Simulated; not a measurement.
**What moves the pressure of Th?**

```xyz
1
Lattice="0.0000 2.5421 2.5421 2.5421 0.0000 2.5421 2.5421 2.5421 0.0000" Properties=species:S:1:pos:R:3 pbc="T T T"
Th    0.0000    0.0000    0.0000
```

The cell is COD entry 9008485, as deposited and not checked against the literature; nothing was relaxed.

Method: DFT, PBE, all-electron LAPW, scalar-relativistic.

Settings: a Γ-centred 14×14×14 k mesh, Fermi–Dirac smearing of 0.05 eV, basis error target 1 meV/atom, no spin polarisation.

Spin–orbit coupling is off unless a change turns it on.

In this reference run the pressure is -1.3 GPa (positive in compression). Each change below is made alone, on the same k mesh, with fractional coordinates held unless an atom is moved; x, y and z are the Cartesian axes.

(1) Order the changes by the shift of the pressure, most negative first.
A. volume scaled by 0.97
B. spin-orbit coupling on
C. volume scaled by 1.03
D. functional lda
E. functional r2scan
F. no relativity

Answers

(1) F (-13.3 GPa), D (-4.6 GPa), C (-1.5 GPa), E (-0.1 GPa), B (+0.3 GPa), A (+1.7 GPa).

Cost: 7 timed runs behind this took 7.5 s to 1.9 min of wall time each (median 11 s), on one thread (processor not recorded). The program was a development build.
